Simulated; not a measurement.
Relaxed bulk EuAl4Si2Rh, space group P4/mmm (No. 123):

Space group P4/mmm (No. 123). a = 4.199 Å, b = 4.199 Å, c = 8.302 Å, α = 90.00°, β = 90.00°, γ = 90.00°
| atom | site | symmetry | x | y | z |
| --- | --- | --- | --- | --- | --- |
| Eu | 1b | 4/mmm | 0.0000 | 0.0000 | 0.5000 |
| Al | 4i | 2mm. | 0.0000 | 0.5000 | 0.1681 |
| Si | 2h | 4mm | 0.5000 | 0.5000 | 0.3571 |
| Rh | 1a | 4/mmm | 0.0000 | 0.0000 | 0.0000 |

Miller indices refer to the conventional cell of P4/mmm (No. 123), a = 4.199 Å, b = 4.199 Å, c = 8.302 Å, α = 90.00°, β = 90.00°, γ = 90.00°.

The (001) slab of 7 planes, 8.3 Å thick with 15 Å of vacuum as cut; outer planes Rh (top) and Rh (bottom).

Level of theory: DFT PBE+U, scalar-relativistic, plane waves, PAW. Cutoff 420 eV; k points 6×6×1 on the computed 9-atom cell (Γ-centred); Gaussian smearing, width 0.10 eV; U_eff Eu 6.00 eV on the f shells (Löwdin-orthogonalised atomic orbitals); collinear spin with starting moments 0.0 0.0 0.0 0.0 7.6 0.0 0.0 0.0 0.0 μB; the SCF started from the saved density, moments and f occupations of an earlier run in this study. The cell repeats along c with a dipole correction in the vacuum.

The slab isn't stoichiometric (EuAl4Si2Rh2), so its surface energy depends on the chemical potentials and isn't given.

With the atoms at the bulk's places:

For the slab as cut, the work function is 3.92 eV and the spin moments in spheres of the Eu atoms (bottom, middle, top) is 6.90, 6.90, 6.90 μB.

(1) What changes when all atoms relax?

Slabs this thin can still miss converged surface energies by a few hundredths of a J/m² and work functions by about a tenth of an eV. Other terminations of this plane can be more stable.

The state reached may not be the lowest one. Spin-orbit coupling is left out, which matters for the bands of heavy elements.

Answers

(1) The energy falls by 0.139 J/m² a face, and the largest move is 0.14 Å.

```
Work function                                                 : 4.09 eV
Spin moments in spheres of the Eu atoms (bottom, middle, top) : 6.89, 6.89, 6.89 μB
```

| plane (bottom to top) | atoms | spacing to next, bulk (Å) | relaxed (Å) | change (%) |
| --- | --- | --- | --- | --- |
| 1 | Rh | 1.396 | 1.224 | -12.3 |
| 2 | Al2 | 1.569 | 1.599 | +1.9 |
| 3 | Si | 1.187 | 1.189 | +0.2 |
| 4 | Eu | 1.187 | 1.189 | +0.2 |
| 5 | Si | 1.569 | 1.599 | +1.9 |
| 6 | Al2 | 1.396 | 1.224 | -12.3 |
| 7 | Rh |  |  |  |

The top two spacings change in opposite senses (-12.3 and +1.9 %).

Relaxation is concentrated in the outer Rh layers, which sink towards Al by 12.3 %, while the Al–Si spacing opens by only 1.9 % and the Si–Eu spacing hardly changes. Cleavage removes the Al neighbours on one side of each surface Rh atom. The remaining Rh–Al bonds, built from Rh d and Al sp states, can then strengthen and shorten, and the slight expansion beneath fits the usual bond-order compensation.

The work function rises from 3.92 to 4.09 eV. Rh is more electronegative than Al, so drawing in a rigid, negatively charged Rh layer would lower it. The rise therefore suggests that electronic redistribution at the surface outweighs this ionic contribution.

The Eu moment, 6.90 μB before and 6.89 μB after relaxation, fits divalent Eu with a half-filled 4f shell, whose compact orbitals take little part in bonding. The slab contains only one Eu plane, with one Eu atom per cell, so these moments reveal neither a surface-induced valence change nor the preferred magnetic order.

Wall times, where recorded: PBE+U single point (4 runs, 8 to 9 atoms), 12 to 37 s each; PBE+U relaxation (9 atoms), 81 s; PBE+U cell relaxation (8 atoms), 87 s. They ran on 2 threads of Intel Xeon Platinum 8488C (Sapphire Rapids). Launch command: `dft run input.yaml --threads 2 --pin off --max-ram 5632MiB --backend cpu --events-out ev --progress --plain --runs-dir out`. The times give a sense of scale, and aren't a controlled comparison. The hosts were shared, and the program was a development build.
